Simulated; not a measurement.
Runs of the program on PtS2. Symmetry: P-3m1, No. 164, trigonal system. The conventional cell has a = 3.543 Å, b = 3.543 Å, c = 5.039 Å, α = 90.00°, β = 90.00°, γ = 120.00°. Around Pt (site symmetry -3m) lie 6 S at 2.34 Å. S (site symmetry 3m) is surrounded by 3 Pt at 2.34 Å.

```csv
task,level,cell,k mesh,smearing,points for each segment of the path,screening (1/Å),share of exact exchange,mesh quality,gap on the mesh (eV),pressure (GPa),relaxed volume (Å³/atom),largest force (eV/Å)
relaxation of cell and atoms,HSE06,relaxed,6 × 6 × 4,fermi-dirac 0.05 eV,-,-,-,not flagged,(a),-,(b),-
relaxation of cell and atoms,PBEsol+D4,relaxed,9 × 9 × 5,fermi-dirac 0.05 eV,-,-,-,not flagged,none,0.0,16.44,-
band structure,PBEsol,as given,9 × 9 × 5,fermi-dirac 0.05 eV,14,-,-,not flagged,0.95,6.4,-,0.95
relaxation of cell and atoms,PBE0,relaxed,4 × 4 × 4,fermi-dirac 0.05 eV,-,-,-,coarse,3.01,-,21.72,-
relaxation of cell and atoms,RPBE+D3(BJ),relaxed,9 × 9 × 5,fermi-dirac 0.05 eV,-,-,-,not flagged,none,0.0,14.15,-
Born charges and dielectric tensor,PBE,as given,9 × 9 × 5,fixed,-,-,-,not flagged,1.02,-,-,-
single point,HSE06 form with a typed share of exact exchange,as given,5 × 5 × 3,fermi-dirac 0.05 eV,-,0.1,0.25,not flagged,2.21,-,-,0.87
single point,HSE06 form with a typed share of exact exchange,as given,5 × 5 × 3,fermi-dirac 0.05 eV,-,0.15,0.25,not flagged,2.06,-,-,0.89
```

Alike in all rows: potentials or basis built-in PAW; no spin polarisation; cutoff (eV) 420.

Task: Estimate the missing entries.

Result: (a) 2.79; (b) 23.47.

Caveats: some runs use coarse meshes; the PAW data sets come from PBE, with cores solved anew for the run's functional, which leaves a small shift of forces and pressure (some runs); spin-orbit coupling is left out, which moves the levels of the heavy elements (some runs); the plane-wave basis is chosen anew once the cell has moved, so the energies of steps on either side of that aren't comparable (some runs); the volume moved by over 15 % (some runs); odd divisions of the mesh miss points on the zone boundary, where band edges often lie, so the gap on the mesh can be too wide (some runs); this functional lacks dispersion, which binds the layers, so the pressure and a relaxed spacing across them are unreliable, and here the layers came unbound (some runs); pairwise dispersion overbinds metals, which lowers pressure and volume (some runs).

A k mesh can miss the band edges, and the runs leave out spin-orbit coupling on Pt.

A gap of «none» marks a metal or a gap under the smearing width.

Not every run made on this cell is shown here.

Cost: 8 timed runs behind this (inputs of 3 atoms) took 8.1 s to 13 min of wall time each (median 29 s), on 1 to 2 threads of various AMD EPYC, Arm Neoverse and Intel Xeon processors, plus one NVIDIA H100 GPU for one of the runs. Of these: PBEsol band structure, 8.1 s on one thread; PBEsol+D4 cell relaxation, 26 s on one thread; RPBE+D3(BJ) cell relaxation, 32 s on one thread; HSE06 cell relaxation, 3.7 min on one NVIDIA H100 GPU, with 2 threads; PBE0 cell relaxation, 13 min on 2 threads. Launch command of the longest: `dft run input.yaml --threads 2 --pin off --max-ram 5632MiB --backend cpu --events-out ev --progress --plain --runs-dir out`. Each time covers all that its run computed. The hosts were shared, and the program was a development build.
